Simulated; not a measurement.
Wires are cut from relaxed bulk C (Fd-3m, 5.61 Å³/atom, gap on the mesh 4.07 eV); atoms and period are relaxed, and energies count from that bulk. Caps count from half an H2 molecule.

Method: DFT PBEsol, scalar-relativistic, plane waves, PAW.

Cutoff 420 eV, Gaussian smearing of 0.05 eV, energies at zero smearing, symmetry of each start kept, no spin polarisation.

```csv
start,atoms,k mesh,excess energy (eV per host atom),line energy (eV/Å),period (Å),gap on the mesh (eV),highest filled level or Fermi level under vacuum (eV)
"[001] wire, 6 host atoms a period with H caps",16,1×1×9,-0.457,-0.717,3.823,5.16,6.00
"[001] wire, 9 host atoms a period with H caps",21,1×1×9,-0.344,-0.837,3.699,4.39,5.40
"[001] wire, 16 host atoms a period with H caps",32,1×1×9,-0.251,-1.098,3.664,3.85,4.70
```

An odd mesh misses points on the zone edge, so a gap read on it can be too wide.

Each run keeps its start's symmetry and one magnetic start, so lower states can exist.

Cost: 3 runs of about 11 core-minutes in all, on Arm Neoverse V2 (shared hosts).